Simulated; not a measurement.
A relaxation computed with an electronic-structure code, from input to last step.

```yaml
crystal:
  lattice:
    - [3.697, 0.0, 0.0]
    - [0.0, 3.697, 0.0]
    - [0.0, 0.0, 3.659]
  atoms:
    - { symbol: Cu, position: [0.0, 0.5, 0.5] }
    - { symbol: Cu, position: [0.5, 0.0, 0.5] }
    - { symbol: Cu, position: [0.5, 0.5, 0.0] }
    - { symbol: Pd, position: [0.0, 0.0, 0.0] }
basis:
  ecutwfc: 420
kpoints:
  mp_grid: { grid: [6, 6, 6] }
hamiltonian:
  xc: pbe
scf:
  occupations: { method: gaussian, width: 0.1 }
  lower_state_search: "off"
output:
  forces: true
  stress: true
  eigenvalues: true
relax:
  adjacent_minimum: "off"
  f_tol: 0.04
  max_steps: 70
  cell: { stress_tol: 0.4 }
```

```bash
dft run input.yaml --threads 1 --pin off --max-ram 2560MiB --backend cpu --events-out ev --progress --plain --runs-dir out
```

Computed with DFT PBE, scalar-relativistic, plane waves, PAW.

Of 4 frames 4 are shown, positions in Å and forces in eV/Å; the SCF threshold varies from step to step. Steps run on the plane waves of an earlier cell, with a Pulay correction in the pressure. The basis is chosen afresh for the last frame, the zero of the energies, and at times for earlier ones too; energy and pressure step there, also at an unchanged geometry.

```xyz
4
Lattice="3.6970 0.0000 0.0000 0.0000 3.6970 0.0000 0.0000 0.0000 3.6590" Properties=species:S:1:pos:R:3:forces:R:3 pbc="T T T" step=1 free_energy_over_end_meV_per_atom=4.92 pressure_GPa=4.45
Cu    0.0000    1.8485    1.8295    0.0000    0.0000    0.0000
Cu    1.8485    0.0000    1.8295    0.0000    0.0000    0.0000
Cu    1.8485    1.8485    0.0000    0.0000    0.0000    0.0000
Pd    0.0000    0.0000    0.0000    0.0000    0.0000    0.0000
4
Lattice="3.7189 0.0000 0.0000 0.0000 3.7189 0.0000 0.0000 0.0000 3.6894" Properties=species:S:1:pos:R:3:forces:R:3 pbc="T T T" step=2 free_energy_over_end_meV_per_atom=0.60 pressure_GPa=1.22
Cu    0.0000    1.8594    1.8447    0.0000    0.0000    0.0000
Cu    1.8594    0.0000    1.8447    0.0000    0.0000    0.0000
Cu    1.8594    1.8594    0.0000    0.0000    0.0000    0.0000
Pd    0.0000    0.0000    0.0000    0.0000    0.0000    0.0000
4
Lattice="3.7250 0.0000 0.0000 0.0000 3.7250 0.0000 0.0000 0.0000 3.7060" Properties=species:S:1:pos:R:3:forces:R:3 pbc="T T T" step=3 free_energy_over_end_meV_per_atom=0.22 pressure_GPa=0.05
Cu    0.0000    1.8625    1.8530    0.0000    0.0000    0.0000
Cu    1.8625    0.0000    1.8530    0.0000    0.0000    0.0000
Cu    1.8625    1.8625    0.0000    0.0000    0.0000    0.0000
Pd    0.0000    0.0000    0.0000    0.0000    0.0000    0.0000
4
Lattice="3.7250 0.0000 0.0000 0.0000 3.7250 0.0000 0.0000 0.0000 3.7060" Properties=species:S:1:pos:R:3:forces:R:3 pbc="T T T" step=4 free_energy_over_end_meV_per_atom=0.00 pressure_GPa=0.03
Cu    0.0000    1.8625    1.8530    0.0000    0.0000    0.0000
Cu    1.8625    0.0000    1.8530    0.0000    0.0000    0.0000
Cu    1.8625    1.8625    0.0000    0.0000    0.0000    0.0000
Pd    0.0000    0.0000    0.0000    0.0000    0.0000    0.0000
```

It took 11 s on 1 thread of Intel(R) Xeon(R) 6975P-C (Granite Rapids), with other jobs on the host, peak memory 0.42 GiB.

The k mesh is coarse.